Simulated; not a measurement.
## Does relaxation matter for the field gradients of BCl3?

Start: a structure deposited in the COD.

Space group P6_3/m (No. 176); a = 6.0800, c = 6.5500 Å, γ = 120.00°.

```
site  Wyckoff  site symmetry       x       y       z
   B       2c           -6..  0.3333  0.6667  0.2500
  Cl       6h            m..  0.0455  0.3763  0.2500
```

One atom of each set is listed.

The numbers come from a DFT calculation (r2SCAN, plane waves and PAW, scalar-relativistic, 500 eV cutoff, Γ-centred 6×6×5 k-points, Fermi–Dirac smearing 0.01 eV).

The largest force at the start is 0.49 eV/Å. Relaxing the ions at fixed cell moves them by 0.075 Å at most (atom 5, Cl) and 0.065 Å rms. End positions:

B (0.3333, 0.6667, 0.2500)
Cl (0.0556, 0.3728, 0.2500)

```
site  moved (Å)  first shell before  first shell after  V_zz before (10²¹ V/m²)  η before
   B      0.000      3 Cl at 1.76 Å     3 Cl at 1.74 Å                     2.39      0.00
  Cl      0.075       1 B at 1.76 Å      1 B at 1.74 Å                     21.6      0.54
```

(1) What are V_zz and η after the relaxation?

Results:

(1) 

```json
{"site": "B", "V_zz after": "2.41", "η after": "0.00", "change of V_zz": "+0.02"}
{"site": "Cl", "V_zz after": "20.8", "η after": "0.57", "change of V_zz": "-0.77"}
```

The largest change of V_zz is on Cl, from 21.6 to 20.8. In per cent, |V_zz| changes by +1 on B, -4 on Cl (all sites that start above 0.5).

Of two timed runs behind this (inputs of 8 atoms), the shorter took 50 s of wall time and the longer 3.5 min, on one thread of Arm Neoverse N1. Launch command: `dft run input.yaml --threads 1 --pin off --max-ram 3072MiB --backend cpu --events-out ev --progress --plain --runs-dir out`. The hosts were shared, and the program was a development build.
